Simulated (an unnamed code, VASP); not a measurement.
This is a calculation of LuH2 for VASP 6.6.1.

Contents of INCAR:

```
PREC     = Accurate       # precision mode
ENCUT    = 520            # plane-wave cutoff, eV
EDIFF    = 1E-6           # SCF threshold, eV
ISMEAR   = -1             # smearing method
SIGMA    = 0.05           # smearing width, eV
LREAL    = F              # projectors in reciprocal space
LASPH    = T              # aspherical terms in the spheres
NELM     = 60             # most SCF steps
ALGO     = Normal         # electronic algorithm
ISIF     = 2              # what is computed and relaxed
LWAVE    = F              # write WAVECAR
LCHARG   = F              # write CHGCAR
GGA      = PS             # functional
NBANDS   = 20             # bands
```

The input KPOINTS:

```
Automatic mesh
0
Gamma
  9 9 9
```

The input POSCAR:

```
LuH2
1.0
    0.0000000000      2.4651284426      2.4651284426
    2.4651284426      0.0000000000      2.4651284426
    2.4651284426      2.4651284426      0.0000000000
Lu H
1 2
Direct
    0.0000000000      0.0000000000      0.0000000000
    0.7500000000      0.7500000000      0.7500000000
    0.2500000000      0.2500000000      0.2500000000
```

Potentials or basis: VASP PAW PBE potentials, release 64 (Lu, H).

Launch:

```console
$ cat potpaw_PBE.64/Lu/POTCAR potpaw_PBE.64/H/POTCAR > POTCAR
$ mpirun -np 1 vasp_std > vasp.out
```

Question: Set up the same calculation for the unnamed code. Potentials there: all-electron LAPW, scalar-relativistic.

Answer: As run (the cutoff follows the program's own potentials):

The input input.yaml:

```yaml
crystal:
  lattice:
    - [0.0, 2.4651284426, 2.4651284426]
    - [2.4651284426, 0.0, 2.4651284426]
    - [2.4651284426, 2.4651284426, 0.0]
  atoms:
    - { symbol: Lu, position: [0.0, 0.0, 0.0] }
    - { symbol: H, position: [0.75, 0.75, 0.75] }
    - { symbol: H, position: [0.25, 0.25, 0.25] }
kpoints:
  mp_grid: { grid: [9, 9, 9] }
scf:
  occupations: { method: fermi_dirac, width: 0.05 }
hamiltonian:
  xc: pbesol
  pseudopotentials: { kind: all_electron, lapw: { basis_error: 0.001 } }
output:
  forces: true
  stress: true
  eigenvalues: true
```

Potentials or basis: all-electron LAPW, scalar-relativistic.

Command:

```sh
$ dft run input.yaml --threads 2 --pin off --max-ram 8192MiB --backend cpu --events-out ev --progress --plain --runs-dir out
```

Both were run:

|  | VASP | unnamed code | unnamed code less VASP |
| --- | --- | --- | --- |
| gap on the k mesh at the Fermi level (eV) | none | none | - |
| pressure (GPa) | 2.1 | 1.7 | -0.41 |

A gap of «none» marks a metal or a gap that the smearing closes. The unnamed code ran all-electron here, so the differences hold the error of VASP's frozen core and of both bases.

Caveats: the PAW data sets were made with another functional, which shifts forces and pressure a little (VASP). The runs have no spin-orbit coupling, so splittings on Lu are missing.

Cost of the runs:

|  | VASP | unnamed code |
| --- | --- | --- |
| wall time | not given | 3.5 s |
| run on | 1 core | 2 threads |
| processor | Intel Xeon Platinum 8488C (Sapphire Rapids) | Arm Neoverse V2 |
| launch command | `mpirun -np 1 vasp_std > vasp.out` | `dft run input.yaml --threads 2 --pin off --max-ram 8192MiB --backend cpu --events-out ev --progress --plain --runs-dir out` |

Each run was timed once on a shared host, so it is rough. A time includes anything else that the run computed. The unnamed code was a development build.
